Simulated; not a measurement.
Calculated ¹³⁷Ba nuclear quadrupole resonance for BaPdI₄O₁₂

Cell: a computed structure from the Materials Project (it need not be an observed phase).

```
CELL_PARAMETERS angstrom
6.01964 0.00000 0.00000
-2.91912 6.92570 0.00000
-0.65342 -2.64044 7.71546
ATOMIC_POSITIONS crystal
Ba 0.02548 0.74379 0.75436
Pd 0.25601 0.74159 0.22610
I 0.33073 0.38466 0.92472
I 0.33240 0.44200 0.44346
I 0.63524 0.08811 0.60128
I 0.71204 0.04706 0.09312
O 0.14280 0.53369 0.98672
O 0.44973 0.38971 0.13823
O 0.05824 0.13865 0.84525
O 0.11665 0.52897 0.34470
O 0.20060 0.45026 0.63920
O 0.60959 0.68309 0.52652
O 0.32250 0.95451 0.45676
O 0.65739 0.34468 0.63238
O 0.50656 0.05071 0.79291
O 0.37550 0.95302 0.10286
O 0.84198 0.08594 0.31619
O 0.72067 0.80624 0.97929
```

Atom numbers follow the list; atoms alike are taken as one site, whose name carries the number of the first.

Level of theory: DFT, r2SCAN, plane waves and PAW, scalar-relativistic, 500 eV cutoff, Γ-centred 4×4×3 k-points, Fermi–Dirac smearing 0.02 eV.

¹³⁷Ba: I = 3/2, Q = 236.0 mb (year-2017 value). Static lattice, zero field.

Problem. Predict the zero-field ¹³⁷Ba lines of each site.

Solution. For I = 3/2 there is one line, ν = (|C_Q|/2)(1 + η²/3)^½.

| site | atoms | V_zz (10²¹ V/m²) | C_Q (MHz) | η | line frequencies (MHz) |
| --- | --- | --- | --- | --- | --- |
| Ba | 1 | 10.66 | 60.9 | 0.61 | 32.3 |

Problem. And for 135Ba (I = 3/2, Q = 153.0 mb) on Ba?

Solution. C_Q scales with Q to 39.4 MHz, with lines at 20.9 MHz.

The largest force is 0.9 eV/Å, so the atoms aren't at the calculated equilibrium and relaxing them would move these values. Without spin–orbit coupling (the program notes it for Ba) the gradients can shift by some per cent, and by up to a factor of two, as the program warns.

The run behind this (18 atoms in its input) took 4.3 min on one thread of Intel Xeon Platinum 8259CL (Skylake/Cascade Lake). Launch command: `dft run input.yaml --threads 1 --pin off --max-ram 2560MiB --backend cpu --events-out ev --progress --plain --runs-dir out`. The host was shared, so the time is rough. The program was a development build.
